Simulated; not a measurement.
The system is Ta2O5.

```
CELL_PARAMETERS angstrom
3.84141 0.00000 0.00000
0.00000 3.86272 0.00000
-1.81894 0.00000 6.65954
ATOMIC_POSITIONS crystal
Ta 0.35047 0.00000 0.20869
Ta 0.64953 0.00000 0.79131
O 0.50000 0.00000 0.50000
O 0.81024 0.00000 0.12938
O 0.18976 0.00000 0.87062
O 0.33788 0.50000 0.20167
O 0.66212 0.50000 0.79833
```

The cell comes from a database or a generator and needn't be the stable form of this composition.

The cell isn't the ideal one: strained by +2 %.

Below is the output of the program for this cell. Logs are shortened: lines on timing, memory, paths and dates and some standing lists are left out, and cuts for length are marked.

```text
Warning: output.stress: scf.convergence.dr2_threshold = 1e-7 eV (the SCF's general default) is looser than the 7e-10 eV advised for a printed stress (1e-10 eV for each atom of the cell: 7). What an SCF threshold leaves in a stress goes as its square root, and in the free energy as the threshold itself, and one threshold admits the most on a small cell: of the crystals measured, under no hybrid functional and no lock of the moments, on runs that ended without the residual-converged pass, on stresses that held no estimate of that error, the worst erred by over 100 MPa in a component at 1e-7 eV an atom and by under 5 at 1e-10. Every solve of this run answers to scf.convergence.dr2_threshold, and the tensor of one is reported: a single SCF on the reported geometry and on this run's grids (its basis.xc_grid and basis.ecutrho_ratio typed), with scf.convergence.dr2_threshold at 7e-10 eV or tighter, prints it and tightens no other solve. Else set scf.convergence.dr2_threshold to 7e-10 eV or tighter. The threshold is an SCF's pass mark: one that does not reach it within its budget of iterations ends unconverged, or closes short of it on a stop that the run arms, and scf.convergence.dr2_threshold's page says what that costs each kind of run
Warning: RAYON_NUM_THREADS=4 ignored (pool sized by the plan → 4); use --threads N
Engine: dft, aarch64-unknown-linux-gnu
Pseudopotentials: kind: paw
Pseudopotential: Ta, paw, valence charge 13, recommended cutoff 420 eV (normal), Ta.paw
Pseudopotential: O, paw, valence charge 6, recommended cutoff 420 eV (normal), O.paw
Functional definition: PBE
  parameter kappa = 0.804
  parameter beta = 0.06672455060314922
  exchange = pbe_x(kappa = kappa, mu = beta*pi^2/3)
  correlation = pbe_c(beta = beta)
Crystal: 7 atoms, lattice volume = 98.816 Å³
Basis set: ecut = 420 eV, 1967 PW (Γ), exchange–correlation on 54×54×96 points (8 copies of the dense FFT grid, shifted against one another)
Bands: 35, of which v1, the nominal top of the filled ones, is band 28 counted from 1 (27 counted from 0)
Symmetry: 4 space group operations
Space group: P2/m (ITA 10), of the structure as read, at distance tolerance 4.6e-5 Å
k-points: 24 of 75
[... 84 lines left out ...]
  atom   1  Ta    -0.00527281    -0.00000000    -0.00011688
  atom   2  Ta     0.00527281     0.00000000     0.00011688
  atom   3  O      0.00000000     0.00000000     0.00000000
  atom   4  O      0.00413340    -0.00000000     0.00372828
  atom   5  O     -0.00413340     0.00000000    -0.00372828
  atom   6  O      0.00472734     0.00000000     0.00461606
  atom   7  O     -0.00472734    -0.00000000    -0.00461606
  max |Σ_I F_I| component: 0.00e0 eV/Å
--- Stress (GPa, compression-positive) ---
       -0.022570       0.000000       0.051052
        0.000000       3.568194      -0.000000
        0.051051      -0.000000      -3.280650
  P = ⅓ Tr σ = 0.0883 GPa (0.883 kbar)
--- Band table (eV; the first three rows and the last of 24) ---
  k-point 0: bands = ["-60.9979", "-60.9920", "-27.7282", "-27.5636", "-27.5259", "-27.5198", "-27.4132", "-27.3974", "-11.4555", "-10.6716", "-10.1996", "-10.1502", "-10.0801", "1.9146", "1.9294", "2.0228", "3.6881", "3.7594", "4.3767", "4.4535", "4.7904", "5.1291", "5.3622", "5.7727", "5.9265", "5.9547", "6.1672", "6.2028", "9.2380", "9.5363", "9.6056", "11.1606", "11.3507", "12.0249", "12.7087"]
  k-point 1: bands = ["-60.9977", "-60.9922", "-27.6856", "-27.5716", "-27.5634", "-27.5186", "-27.4111", "-27.3994", "-11.3436", "-10.6738", "-10.3338", "-10.1877", "-10.0253", "1.1370", "1.8884", "3.0104", "3.8453", "4.0472", "4.2078", "4.2992", "4.6137", "5.1800", "5.5264", "5.7971", "5.8838", "5.9301", "6.0394", "6.0943", "9.2045", "9.5707", "9.6307", "11.1962", "11.2601", "12.6351", "12.7204"]
  k-point 2: bands = ["-60.9977", "-60.9918", "-27.7262", "-27.5618", "-27.5242", "-27.5180", "-27.4557", "-27.4391", "-11.3921", "-10.6334", "-10.0843", "-9.7880", "-9.7223", "1.9376", "1.9388", "2.0535", "2.9417", "3.5588", "3.6992", "3.8046", "4.4642", "4.7445", "4.9278", "5.2124", "5.2163", "5.5015", "5.6306", "6.0483", "10.3267", "10.6305", "10.6774", "11.3873", "11.7141", "12.4458", "12.7221"]
  k-point 23: bands = ["-60.9945", "-60.9926", "-27.7133", "-27.6756", "-27.5861", "-27.5347", "-27.5133", "-27.5065", "-10.5314", "-10.0543", "-9.8947", "-8.9159", "-8.8715", "0.8930", "1.5057", "1.5652", "1.9410", "2.0487", "2.1095", "2.3753", "2.8426", "3.1894", "4.1365", "4.4584", "4.8533", "6.0547", "6.6361", "6.7466", "9.9778", "11.5679", "12.1181", "12.5972", "12.9291", "13.2083", "13.7368"]
--- Relaxed structure (6 steps of the walk, 6 accepted, 0 SCFs on fresh bases) ---
  F+E_penalty+E_count = -22709.17770799 eV   max|allowed force component| = 5.273e-3 eV/Å
  atoms:
    - { symbol: Ta, position: [0.3549687232890044, 9.970190099843095e-19, 0.21128989480423963] }
    - { symbol: Ta, position: [0.6450312767109956, -9.970190099843095e-19, 0.7887101051957605] }
    - { symbol: O, position: [0.5, 1.4245565400362506e-35, 0.5] }
    - { symbol: O, position: [0.8095443727614231, -4.294384874527379e-19, 0.12825696572365544] }
    - { symbol: O, position: [0.19045562723857687, 4.294384874527378e-19, 0.8717430342763447] }
    - { symbol: O, position: [0.33534449593191124, 0.5, 0.204677154420049] }
    - { symbol: O, position: [0.6646555040680887, 0.5, 0.7953228455799511] }
```

Problem. Write the input and the command behind it.

Solution. Relaxation of the atoms with PBE, no spin polarisation. The files as run (others can give the same):

input.yaml
```yaml
crystal:
  lattice:
    - [3.8414080139, 0.0, 0.0]
    - [0.0, 3.86271575, 0.0]
    - [-1.8189421445, 0.0, 6.6595386085]
  atoms:
    - { symbol: Ta, position: [0.35046927, 0.0, 0.20868547] }
    - { symbol: Ta, position: [0.64953073, 0.0, 0.79131453] }
    - { symbol: O, position: [0.5, 0.0, 0.5] }
    - { symbol: O, position: [0.81023943, 0.0, 0.12937875] }
    - { symbol: O, position: [0.18976057, 0.0, 0.87062125] }
    - { symbol: O, position: [0.3378757, 0.5, 0.20167071] }
    - { symbol: O, position: [0.6621243, 0.5, 0.79832929] }
hamiltonian:
  xc: pbe
  pseudopotentials: { kind: paw }
kpoints:
  mp_grid: { grid: [5, 5, 3] }
scf:
  occupations: { method: fermi_dirac, width: 0.05 }
output:
  forces: true
  stress: true
  eigenvalues: true
relax:
  f_tol: 0.01
  max_steps: 40
```

Potentials or basis: built-in PAW.
The run is started by
```console
$ dft run input.yaml --threads 4 --pin off --max-ram 11264MiB --backend cpu --events-out ev --progress --plain --runs-dir out
```

Caveat: odd divisions of the mesh miss points on the zone boundary, where band edges often lie, so the gap on the mesh can be too wide; the pressure holds a Pulay correction of +0.6 GPa for the finite cutoff; spin-orbit coupling is left out, which moves the levels of the heavy elements; the thresholds are loose for stress.

Timing: a run of the PBE relaxation behind this (7 atoms in its input) took 6.7 s of wall time on 4 threads of Arm Neoverse V1, with a peak memory of 0.44 GiB. The host was shared, so the time is rough. The program was a development build.
